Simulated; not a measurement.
## Two-dimensional strain map in RbAu

The calculation used DFT r2SCAN, scalar-relativistic, plane waves, PAW. Cutoff 500 eV, Γ-centred 8×8×8 k-points, Gaussian smearing of 0.05 eV. Spin–orbit coupling is left out, which can shift energies with elements as heavy as these. No spin polarisation. Energies are free energies at this smearing, counted from the undisturbed cell; pressure is positive in compression.

The starting cell (as given, not relaxed at this level; it stands at 0.0 GPa):

```xyz
2
Lattice="4.0980 0.0000 0.0000 0.0000 4.0980 0.0000 0.0000 0.0000 4.0980" Properties=species:S:1:pos:R:3 pbc="T T T"
Rb    2.0490    2.0490    2.0490
Au    0.0000    0.0000    0.0000
```

The cell is strained by p along both x and y and by q along z, fractional coordinates fixed. Points are written (p, q).

p was sampled at -0.080, -0.040, 0.000, 0.040, 0.080 and q at -0.080, -0.040, 0.000, 0.040, 0.080.

Question: Where on the computed points is the energy highest, and how high?

Answer: At (-0.080, -0.080): 137.6 meV/atom.

Question: Away from (0, 0), which computed point is lowest?

Answer: (0.000, 0.040): 4.3 meV/atom.

The map, in meV/atom:

```
 p \ q  -0.080  -0.040  0.000  0.040  0.080
-0.080   137.6    91.5   60.3   42.7   37.6
-0.040    56.0    28.9   13.7    9.3   14.9
 0.000    18.5     4.5    0.0    4.3   16.7
 0.040    15.0     9.3   11.7   21.3   37.7
 0.080    37.1    36.5   42.7   55.2   73.4
```

Cost: 25 of the runs behind this (r2SCAN single point; inputs of 2 atoms) took 4.7 to 18 s of wall time each (median 11 s), on one thread of Arm Neoverse N1 or Arm Neoverse V2. Launch command of the longest: `dft run input.yaml --threads 1 --pin off --max-ram 2560MiB --backend cpu --events-out ev --progress --plain --runs-dir out`. The hosts were shared with other jobs. The program was a development build.
